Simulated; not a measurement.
This log comes from an electronic-structure code, run on a 6-atom cell of MgF₂ (P4_2/mnm) from a materials database. The geometry is the r2SCAN minimum.

The cell given to it:
```xyz
6
Lattice="4.6219 0.0000 0.0000 0.0000 4.6221 0.0000 0.0000 0.0000 3.0461" Properties=species:S:1:pos:R:3 pbc="T T T"
Mg    2.3109    2.3110    1.5231
Mg    0.0000    0.0000    0.0000
F     3.7110    0.9106    1.5231
F     0.9109    3.7115    1.5231
F     1.4000    1.4005    0.0000
F     3.2219    3.2216    0.0000
```

What the program printed (shortened):
```
Pseudopotential: Mg, paw, valence charge 10, recommended cutoff 500 eV
Pseudopotential: F, paw, valence charge 7, recommended cutoff 500 eV
Crystal: 6 atoms, lattice volume = 65.074 Å³
Basis set: ecut = 500 eV, 1679 PW (Γ)
Bands: 30, of which v1, the nominal top of the filled ones, is band 24 counted from 1 (23 counted from 0)
Symmetry: 8 space group operations
k-points: 68 of 128 (irreducible under 1 space group operation, time reversal used)
SCF 1 converged in 8 iterations: F = -7103.246980 eV  dr2 = 8.52e-12
SCF converged after 8 iterations
Free energy (F): -7103.246980 eV
Fermi energy:    1.806634 eV
--- Per-component energies (eV) ---
  E_band       = -875.865687
  E_kinetic    = 992.778895
  E_local      = -5312.177397
  E_nonlocal   = 482.004871
  E_hartree    = 1918.297448
  E_xc         = -375.346582
  E_vxc        = -549.860964
  E_paw        = -1405.697450
  E_vpaw       = -365.237783
  E_vtau       = 40.027604
  E_ewald      = -3402.933055
  E_core_change = -0.177982
--- Band table (eV; the first three rows and the last of 68) ---
  k-point 0: bands = […, 0.5864, 0.5865, 1.0951, 1.4903, 1.4903, 1.8066, 9.8772, 15.1254, 15.1257, 16.6709, …]
  k-point 1: bands = […, 0.4530, 0.4531, 0.8121, 1.4374, 1.4374, 1.7300, 10.3432, 15.4876, 15.4878, 16.8806, …]
  k-point 2: bands = […, 0.2012, 0.2127, 0.2127, 1.2874, 1.2874, 1.4996, 11.5293, 16.3985, 16.3986, 16.9797, …]
  k-point 67: bands = […, 0.4311, 0.4311, 1.1843, 1.1843, 1.3278, 1.3278, 16.1175, 16.1175, 16.4346, 16.4346, …]
--- Dielectric response (ions clamped): 3 representative field directions + reference, on 68 of 128 k-points ---
  ε∞ (high-frequency dielectric tensor):
        1.939765     0.000000     0.000000
        0.000000     1.939772     0.000000
        0.000000     0.000000     1.974647
  Born effective charges Z* (e; rows j = field, columns β = displacement):
    site 0:
         1.97665   -0.04126    0.00000
        -0.04121    1.97669    0.00000
         0.00000    0.00000    2.06975
    site 1:
         1.97665    0.04126    0.00000
         0.04121    1.97669    0.00000
         0.00000    0.00000    2.06975
    site 2:
        -0.98833    0.20262    0.00000
         0.20262   -0.98834    0.00000
         0.00000    0.00000   -1.03488
    site 3:
        -0.98833    0.20262    0.00000
         0.20262   -0.98834    0.00000
         0.00000    0.00000   -1.03488
    site 4:
        -0.98833   -0.20262    0.00000
        -0.20262   -0.98834    0.00000
         0.00000    0.00000   -1.03488
    site 5:
        -0.98833   -0.20262    0.00000
        -0.20262   -0.98834    0.00000
         0.00000    0.00000   -1.03488
```

Q: Which of these blocks stood in the input: relax, gw, phonons, dielectric, magnetization (spin_orbit)?

A: dielectric. A response with clamped ions alone is the dielectric block.

Q: Which k mesh was typed?

A: 4×4×8, Γ-centred. Other answers can fit too; this one was computed.

Q: How were the bands filled?

A: Fixed occupations.

Q: Which functional?

A: r2SCAN. The term E_vtau belongs to a meta-GGA, which reads the kinetic-energy density. There is no exchange loop, so no exact exchange. The lines shown narrow the functional down without fixing it; this is the one that was run.

Command: `dft run input.yaml --threads 4 --pin off --max-ram 5529MiB --backend cpu --events-out ev --progress --plain --runs-dir out`. It took 40 s on 4 threads of Arm Neoverse V2, with other jobs on the host, load about 0.4 per core; peak host memory 1.1 GiB.

The values are computed, spin-unpolarised, and not measurements.
